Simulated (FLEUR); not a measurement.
# CuPd (Cmmm) in FLEUR: notebook, part 2 of 2

FLEUR MaX-R8.1 (later development tree).

**3. Equation of state, SCAN, 13.12 Å³/atom (volume scaled by 0.94)**

Changes to inp.xml since step 2:

```diff
@@ -6,3 +6,3 @@
    <calculationSetup>
-      <cutoffs Kmax="4.71" Gmax="14.6" GmaxXC="14.6" numbands="0"/>
+      <cutoffs Kmax="4.85" Gmax="15.0" GmaxXC="15.0" numbands="0"/>
       <scfLoop itmax="80" minDistance="0.0001" maxIterBroyd="30" imix="Anderson" alpha="0.05" precondParam="0.0" spinf="2.0" sdNocoIR="T"/>
@@ -27,3 +27,3 @@
       <xi:include xmlns:xi="http://www.w3.org/2001/XInclude" href="sym.xml"> </xi:include>
-      <bulkLattice scale="1.0">
+      <bulkLattice scale="0.9795861087">
          <bravaisMatrix>
@@ -37,3 +37,3 @@
       <species name="Palladium (Pd)" element="Pd" atomicNumber="46">
-         <mtSphere radius="2.34" gridPoints="773" logIncrement="0.017"/>
+         <mtSphere radius="2.27" gridPoints="773" logIncrement="0.017"/>
          <atomicCutoffs lmax="9" lnonsphr="9"/>
@@ -54,3 +54,3 @@
       <species name="Copper (Cu)" element="Cu" atomicNumber="29">
-         <mtSphere radius="2.08" gridPoints="687" logIncrement="0.018"/>
+         <mtSphere radius="2.02" gridPoints="687" logIncrement="0.018"/>
          <atomicCutoffs lmax="8" lnonsphr="8"/>
```

Potentials or basis: all-electron, FLAPW.

The run is started by

```bash
> inpgen -f crystal.txt -profile fastHighL
> # inp.xml edited to the form shown
> fleur_MPI
```

Wall time 3.2 min (1 thread of Arm Neoverse V2, shared host); peak memory 0.09 GiB.

It converged, with:

```yaml
Free_energy: -182395.5540 eV
Band_gap_on_the_k_mesh: none (metal or under the smearing width)
Valence_electrons_inside_the_program's_atomic_spheres: Pd 16.30; Cu 17.41 (radii Pd 2.27, Cu 2.02 bohr)
```

Caveat: the meta-GGA is that of a development version, with a GGA for the radial functions and cores and without core tails.

**4. Equation of state, SCAN, 13.40 Å³/atom (volume scaled by 0.96)**

Changes to inp.xml since step 3:

```diff
@@ -27,3 +27,3 @@
       <xi:include xmlns:xi="http://www.w3.org/2001/XInclude" href="sym.xml"> </xi:include>
-      <bulkLattice scale="0.9795861087">
+      <bulkLattice scale="0.9864848297">
          <bravaisMatrix>
```

The run is started by

```bash
> inpgen -f crystal.txt -profile fastHighL
> # inp.xml edited to the form shown
> fleur_MPI
```

It took 3.3 min on 1 thread of Arm Neoverse V2, shared host; peak memory 0.1 GiB.

Results (log left out):

```
Free energy                                           : -182395.5564 eV
Band gap on the k mesh                                : none (metal or under the smearing width)
Valence electrons inside the program's atomic spheres : Pd 16.28; Cu 17.39 (radii Pd 2.27, Cu 2.02 bohr)
```

Caveat: the meta-GGA is that of a development version, with a GGA for the radial functions and cores and without core tails.

**5. Equation of state, SCAN, 13.96 Å³/atom**

Changes to inp.xml since step 4:

```diff
@@ -27,3 +27,3 @@
       <xi:include xmlns:xi="http://www.w3.org/2001/XInclude" href="sym.xml"> </xi:include>
-      <bulkLattice scale="0.9864848297">
+      <bulkLattice scale="1.0000000000">
          <bravaisMatrix>
```

The run is started by

```bash
> inpgen -f crystal.txt -profile fastHighL
> # inp.xml edited to the form shown
> fleur_MPI
```

It took 3.5 min on 1 thread of Arm Neoverse V2, shared host; peak memory 0.09 GiB.

Results (log left out):

| Property | Result |
| --- | --- |
| Free energy | -182395.5258 eV |
| Band gap on the k mesh | none (metal or under the smearing width) |
| Valence electrons inside the program's atomic spheres | Pd 16.24; Cu 17.37 (radii Pd 2.27, Cu 2.02 bohr) |

Caveat: the meta-GGA is that of a development version, with a GGA for the radial functions and cores and without core tails.

**6. Equation of state, SCAN, 14.52 Å³/atom (volume scaled by 1.04)**

Changes to inp.xml since step 5:

```diff
@@ -27,3 +27,3 @@
       <xi:include xmlns:xi="http://www.w3.org/2001/XInclude" href="sym.xml"> </xi:include>
-      <bulkLattice scale="1.0000000000">
+      <bulkLattice scale="1.0131594038">
          <bravaisMatrix>
```

Potentials or basis: all-electron, FLAPW.

The run is started by

```bash
> inpgen -f crystal.txt -profile fastHighL
> # inp.xml edited to the form shown
> fleur_MPI
```

Run time: 3.7 min. Hardware: 1 thread of Arm Neoverse V2, shared host; peak memory 0.1 GiB.

Results (log left out):

```
Free energy                                           : -182395.4572 eV
Band gap on the k mesh                                : none (metal or under the smearing width)
Valence electrons inside the program's atomic spheres : Pd 16.21; Cu 17.35 (radii Pd 2.27, Cu 2.02 bohr)
```

Caveat: the meta-GGA is that of a development version, with a GGA for the radial functions and cores and without core tails.

**7. Equation of state, SCAN, 14.80 Å³/atom (volume scaled by 1.06)**

Changes to inp.xml since step 6:

```diff
@@ -27,3 +27,3 @@
       <xi:include xmlns:xi="http://www.w3.org/2001/XInclude" href="sym.xml"> </xi:include>
-      <bulkLattice scale="1.0131594038">
+      <bulkLattice scale="1.0196128224">
          <bravaisMatrix>
```

The run is started by

```bash
> inpgen -f crystal.txt -profile fastHighL
> # inp.xml edited to the form shown
> fleur_MPI
```

Run time: 3.4 min. Hardware: 1 thread of Arm Neoverse V2, shared host; peak memory 0.1 GiB.

It converged, with:

```yaml
Free_energy: -182395.4116 eV
Band_gap_on_the_k_mesh: none (metal or under the smearing width)
Valence_electrons_inside_the_program's_atomic_spheres: Pd 16.20; Cu 17.34 (radii Pd 2.27, Cu 2.02 bohr)
```

Caveat: the meta-GGA is that of a development version, with a GGA for the radial functions and cores and without core tails.

**8. Equation of state, SCAN**

This step only gathers the single runs of the series.

What came out:

```
Equilibrium volume                        : 13.31 Å³/atom
Bulk modulus at fixed shape and positions : 176 GPa
```

Energy against volume, from the lowest point:
```
volume (Å³/atom)  energy (meV/atom)
          13.123               1.20
          13.402               0.00
          13.961              15.30
          14.519              49.60
          14.798              72.41
```

Caveat: the meta-GGA is that of a development version, with a GGA for the radial functions and cores and without core tails; the cell was scaled at fixed shape and fractional positions, which overstates the stiffness of a crystal with free parameters, most of all of layers and chains.
